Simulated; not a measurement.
The system is Y2C.

```xyz
3
Lattice="1.8124 1.0464 5.9880 -1.8124 1.0464 5.9880 0.0000 -2.0928 5.9880" Properties=species:S:1:pos:R:3 pbc="T T T"
Y     0.0000    0.0000   13.3305
Y     0.0000    0.0000    4.6335
C     0.0000    0.0000    0.0000
```

| Property | Result |
| --- | --- |
| Program | unnamed code |
| Task | relaxation of cell and atoms |
| Functional | PBEsol |
| Potentials or basis | all-electron PAW datasets made for the crystal |
| k mesh | 9 × 9 × 9 |
| Occupations | tetrahedron |
| Spin | collinear spin, antiferromagnetic start |
| Starting moments | [0.5, -0.5, 0.0] μB |

At the start: volume 22.71 Å³/atom.

How do energy, volume and symmetry change on relaxing?

Over 6 steps the energy falls by 15.8 meV/atom and the volume is 22.29 Å³/atom (-1.8 %); space group R-3m (No. 166, to 0.05 Å); moment 0.00 μB per cell.

The path:
```tsv
step	energy change (eV)	largest force (eV/Å)	volume (Å³)
1	0.0000	0.5230	68.14
2	-0.0421	0.0444	67.57
3	-0.0473	0.0413	66.77
4	-0.0474	0.0009	66.94
5	-0.0474	0.0008	66.88
6	-0.0474	0.0012	66.88
```

Final structure:
```
CELL_PARAMETERS angstrom
1.77956 1.02743 6.09628
-1.77956 1.02743 6.09628
0.00000 -2.05486 6.09628
ATOMIC_POSITIONS crystal
Y 0.73980 0.73980 0.73980
Y 0.26020 0.26020 0.26020
C 0.00000 0.00000 0.00000
```

Caveat: the program listed the state as in doubt; with tetrahedron occupations forces and stress needn't match the slope of the energy; the starting moments weren't kept.

The PBEsol cell relaxation behind this (3 atoms in its input) took 3.1 min of wall time on 2 threads of Intel Xeon at 2.7 GHz, with a peak memory of 0.85 GiB. Command: `dft run input.yaml --threads 2 --pin off --max-ram 6144MiB --backend cpu --events-out ev --progress --plain --runs-dir out`. The host was shared, and the program was a development build.
